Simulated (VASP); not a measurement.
# Find the fault: HfO₂, elastic tensor from stress against strain

HfO₂, Fm-3m (no. 225), 3 atoms in the cell. r2SCAN, elastic tensor from stress against strain; PAW potentials Hf_pv, O (PBE set).

The run ends normally, but its results are wrong: lowest eigenvalue of the elastic tensor -0.12 in place of 75.48 GPa.

The input:

INCAR:
```
PREC = Accurate ; ENCUT = 600
EDIFF = 1E-7 ; ISMEAR = 0
SIGMA = 0.02 ; LREAL = False
LASPH = True ; ALGO = Normal
NELM = 120 ; LWAVE = False
LCHARG = False ; METAGGA = R2SCAN
LMIXTAU = True ; ISIF = 3
KPAR = 4 ; IBRION = 2
NSW = 30 ; EDIFFG = -0.002
```

KPOINTS:
```
Automatic mesh
0
Gamma
  8 8 8
  0 0 0
```

POSCAR.step1:
```
HfO2
 1.0000000000000000
     0.0000000000000000    2.5161049422821282    2.5161049422821282
     2.5035244175707176    0.0000000000000000    2.5161049422821282
     2.5035244175707176    2.5161049422821282    0.0000000000000000
 Hf  O
   1   2
Direct
  0.0000000000000000  0.0000000000000000  0.0000000000000000
  0.7500000000000001  0.7499999999999999  0.7499999999999999
  0.2500000000000000  0.2500000000000000  0.2500000000000000
```

POSCAR.step2:
```
HfO2
 1.0000000000000000
     0.0000000000000000    2.5161049422821282    2.5161049422821282
     2.5286854669935388    0.0000000000000000    2.5161049422821282
     2.5286854669935388    2.5161049422821282    0.0000000000000000
 Hf  O
   1   2
Direct
  0.0000000000000000  0.0000000000000000 -0.0000000000000000
  0.7500000000000000  0.7499999999999999  0.7500000000000000
  0.2500000000000000  0.2500000000000000  0.2500000000000000
```

POSCAR.step3:
```
HfO2
 1.0000000000000000
     0.0000000000000000    2.5098146799264227    2.5098146799264227
     2.5161049422821282   -0.0062902623557053    2.5161049422821282
     2.5161049422821282    2.5161049422821282   -0.0062902623557053
 Hf  O
   1   2
Direct
  0.0000000000000000  0.0000000000000000  0.0000000000000000
  0.7500000000000000  0.7500000000000000  0.7500000000000001
  0.2500000000000000  0.2500000000000000  0.2500000000000000
```

POSCAR.step4:
```
HfO2
 1.0000000000000000
     0.0000000000000000    2.5223952046378337    2.5223952046378337
     2.5161049422821282    0.0062902623557053    2.5161049422821282
     2.5161049422821282    2.5161049422821282    0.0062902623557053
 Hf  O
   1   2
Direct
  0.0000000000000000  0.0000000000000000 -0.0000000000000000
  0.7500000000000002  0.7500000000000002  0.7499999999999998
  0.2500000000000001  0.2500000000000001  0.2499999999999999
```

Commands (each step's output is kept before the next begins):
```
cat potpaw_PBE.64/Hf_pv/POTCAR potpaw_PBE.64/O/POTCAR > POTCAR
cp POSCAR.step1 POSCAR
mpirun -np 4 vasp_std > vasp.out
rm WAVECAR CHG
cp POSCAR.step2 POSCAR
mpirun -np 4 vasp_std > vasp.out
rm WAVECAR CHG
cp POSCAR.step3 POSCAR
mpirun -np 4 vasp_std > vasp.out
rm WAVECAR CHG
cp POSCAR.step4 POSCAR
mpirun -np 4 vasp_std > vasp.out
```

## Answer

Cause: cell left free, so the strain relaxes away. ISIF = 3 relaxes the cell, and with it the strain whose stress is wanted.

Changes that mend it:
```
(all steps)
- ISIF = 3
+ ISIF = 2
```

The working inputs serve as the yardstick here. Their own meshes and cutoffs needn't be converged.

Cost: 3 timed runs behind this (inputs of 3 atoms) needed 2.8 to 58 min of wall time each, on 4 MPI ranks of Intel Xeon 6975P-C (Granite Rapids). Among them: r2SCAN relaxation, 58 min. The hosts were shared with other jobs.
